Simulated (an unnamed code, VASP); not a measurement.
# One calculation of TiTe, two programs

The input INCAR:

```
SYSTEM = TiTe
PREC = Accurate ; ENCUT = 520
EDIFF = 1E-7 ; ISMEAR = -1
SIGMA = 0.1 ; LREAL = .False.
LASPH = .True. ; NELM = 150
ALGO = Normal ; ISIF = 2
LWAVE = .False. ; LCHARG = .False.
ISPIN = 2 ; MAGMOM = 1 -1 0 0
LORBIT = 11 ; LMAXMIX = 4
GGA = PE ; NBANDS = 30
```

Contents of KPOINTS:

```
Automatic mesh
0
Gamma
  7 7 4
  0 0 0
```

File POSCAR:

```
TiTe
1.0
    3.8339993900      0.0000000000      0.0000000000
   -1.9169997000      3.3203408700      0.0000000000
    0.0000000000      0.0000000000      6.3900000000
Ti Te
2 2
Direct
    0.0000000000      0.0000000000      0.0000000000
    0.0000000000      0.0000000000      0.5000000000
    0.3333333300      0.6666666700      0.2500000000
    0.6666666700      0.3333333300      0.7500000000
```

Input for the unnamed code:

```yaml
crystal:
  lattice:
    - [3.83399939, 0.0, 0.0]
    - [-1.9169997, 3.32034087, 0.0]
    - [0.0, 0.0, 6.39]
  atoms:
    - { symbol: Ti, position: [0.0, 0.0, 0.0], spin: 1.0 }
    - { symbol: Ti, position: [0.0, 0.0, 0.5], spin: -1.0 }
    - { symbol: Te, position: [0.33333333, 0.66666667, 0.25] }
    - { symbol: Te, position: [0.66666667, 0.33333333, 0.75] }
magnetization:
  spin_polarized: true
hamiltonian:
  xc: pbe
  pseudopotentials: { kind: paw }
basis:
  ecutwfc: 420
kpoints:
  mp_grid: { grid: [7, 7, 4] }
scf:
  occupations: { method: fermi_dirac, width: 0.1 }
output:
  forces: true
  stress: true
```

Alike in both runs: task single point; functional PBE; k mesh 7 × 7 × 4; occupations fermi-dirac, width 0.1 eV; collinear spin.

```csv
,VASP,unnamed code
version,VASP 6.6.1,unnamed code
potentials or method,"VASP PAW PBE potentials, release 64 (Ti_sv, Te)","PAW, plane waves, scalar-relativistic"
plane-wave cutoff (eV),520,420
valence electrons in the cell,36,56
```

VASP gave:

```
pressure (GPa)                                  : 8.8
largest component of the traceless stress (GPa) : 3.97
net moment per atom (μB)                        : 0.00
```

What did the unnamed code give for the same quantities?

Pressure (GPa): 8.8; largest component of the traceless stress (GPa): 3.96; net moment per atom (μB): 0.00.

The two sets of potentials don't hold the same shells in valence. The unnamed code warned: «seeded_moment_not_kept».

The runs have no spin-orbit coupling, so splittings on Te are missing.
